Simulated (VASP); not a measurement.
# LaN under changes of volume

One of the cells (18.875 Å³/atom); the others are scaled copies at fixed shape and fractional positions:

```
La N
1.0
     0.00000    2.66252    2.66252
     2.66252    0.00000    2.66252
     2.66252    2.66252    0.00000
La N
1 1
Direct
  0.00000 0.00000 0.00000
  0.50000 0.50000 0.50000
```

```yaml
Program: VASP 6.6.1
Functional: PBE
Potentials_or_basis: VASP PAW PBE potentials, release 64 (La, N)
Cutoff: 520 eV
k_mesh: 9 × 9 × 9
Occupations: fermi-dirac, width 0.05 eV
Spin: no spin polarisation
```

| volume (Å³/atom) | energy over the lowest point (meV/atom) | pressure (GPa) |
| --- | --- | --- |
| 17.394 | 37.39 | 10.0 |
| 17.764 | 17.92 | 6.7 |
| 18.134 | ? | ? |
| 18.875 | 0.00 | -1.2 |
| 19.245 | 5.15 | -3.4 |
| 19.615 | 15.15 | -5.4 |

Problem. What does the run at 18.134 Å³/atom give?

Solution. Energy over the lowest point 5.80 meV/atom; pressure 3.7 GPa.

Worked out: A Birch-Murnaghan fit of order 3 (a polynomial in V^(-2/3)) to the other rows has its minimum at 18.69 Å³/atom with B0 = V·E''(V) = 120 GPa and B' = 4.4. It gives 5.70 meV/atom at 18.134 Å³/atom, against the run's 5.80, and -dE/dV = 3.8 GPa, against 3.7.

Energies are extrapolated to zero smearing.

Cost: 6 timed runs behind this (PBE equation of state; inputs of 2 atoms) needed 20 to 32 s of wall time each (median 25 s), on one MPI rank of Intel Xeon Platinum 8488C (Sapphire Rapids). Launch command: `mpirun -np 1 vasp_std > vasp.out`. The hosts were shared with other jobs.
